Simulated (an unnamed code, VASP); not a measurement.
# One calculation of NiO2, two programs

Contents of INCAR:

```
SYSTEM = NiO2
ALGO = Normal
EDIFF = 1E-7
ENCUT = 520
GGA = PS
ISIF = 2
ISMEAR = -1
ISPIN = 2
LASPH = .TRUE.
LCHARG = .TRUE.
LELF = .TRUE.
LMAXMIX = 4
LORBIT = 11
LREAL = .FALSE.
LVHAR = .TRUE.
LWAVE = .FALSE.
MAGMOM = 1 0 0
NBANDS = 22
NELM = 120
PREC = Accurate
SIGMA = 0.05
```

The input KPOINTS:

```
k-points
0
G
  11 11 6
  0 0 0
```

File POSCAR:

```
NiO2
1.0
    2.4377000000     -1.4070500000      0.0000000000
    2.4377000000      1.4070500000      0.0000000000
   -1.6073222799      0.0000000000      4.5253057372
Ni O
1 2
Direct
    0.0000000000      0.0000000000      0.0000000000
    0.2620000000      0.2620000000      0.7690000000
    0.7380000000      0.7380000000      0.2310000000
```

The input input.yaml:

```yaml
crystal:
  lattice:
    - [2.4377, -1.40705, 0.0]
    - [2.4377, 1.40705, 0.0]
    - [-1.6073222799, 0.0, 4.5253057372]
  atoms:
    - { symbol: Ni, position: [0.0, 0.0, 0.0], spin: 1.0 }
    - { symbol: O, position: [0.262, 0.262, 0.769] }
    - { symbol: O, position: [0.738, 0.738, 0.231] }
hamiltonian:
  xc: pbesol
  pseudopotentials: { kind: paw }
magnetization:
  spin_polarized: true
kpoints:
  mp_grid: { grid: [11, 11, 6] }
scf:
  occupations: { method: fermi_dirac, width: 0.05 }
output:
  forces: true
  stress: true
  eigenvalues: true
```

Alike in both runs: task single point; functional PBEsol; k mesh 11 × 11 × 6; occupations fermi-dirac, width 0.05 eV; collinear spin, ferromagnetic start.

```csv
,VASP,unnamed code
version,VASP 6.6.1,unnamed code
potentials or method,"VASP PAW PBE potentials, release 64 (Ni, O)",unnamed-code PAW
plane-wave cutoff (eV),520,420
valence electrons in the cell,22,30
```

The unnamed code gave:

```
gap on the k mesh at the Fermi level (eV)       : 0.67
least direct gap on the mesh (eV)               : 0.82
pressure (GPa)                                  : -17.4
largest component of the traceless stress (GPa) : 3.53
rms of the force components (eV/Å)              : 0.998
net moment per atom (μB)                        : 0.00
```

Problem. Estimate VASP's values.

Solution. gap on the k mesh at the Fermi level (eV): 0.65; least direct gap on the mesh (eV): 0.80; pressure (GPa): -16.7; largest component of the traceless stress (GPa): 3.62; rms of the force components (eV/Å): 0.964; net moment per atom (μB): 0.00.

Atom by atom the forces differ by 0.034 eV/Å (rms over components). The functional is the same, so the differences come from potentials, cutoffs and numerics. The two sets of potentials don't hold the same shells in valence.

Caveats: so large a pressure means that the cell lies far from this level's equilibrium, or that cutoff or potentials fall short; the potentials were made for another functional, which shifts forces and pressure (VASP); an odd mesh through Γ misses points on the zone boundary, where band edges often lie (VASP); odd divisions of the mesh miss points on the zone boundary, where band edges often lie, so the gap on the mesh can be too wide (unnamed code); the pressure holds a Pulay correction of +0.9 GPa for the finite cutoff (unnamed code); the PAW data sets come from PBE, with cores solved anew for the run's functional, which leaves a small shift of forces and pressure (unnamed code); forces of over 1 eV/Å show positions far from the minimum, so gaps and moduli don't describe the material at rest (unnamed code).

Cost of the runs:

|  | VASP | unnamed code |
| --- | --- | --- |
| wall time | not given | 18 s |
| run on | 1 core | 1 thread |
| processor | Intel Xeon 6975P-C (Granite Rapids) | Intel Xeon at 2.3 GHz |
| launch command | `mpirun -np 1 vasp_std > vasp.out` | `dft run input.yaml --threads 1 --pin off --max-ram 3584MiB --backend cpu --events-out ev --progress --plain --runs-dir out` |

Each time is that of a single run on a host shared with other jobs, which can slow it. A time includes anything else that the run computed. The unnamed code was a development build. These times show the scale of the cost.
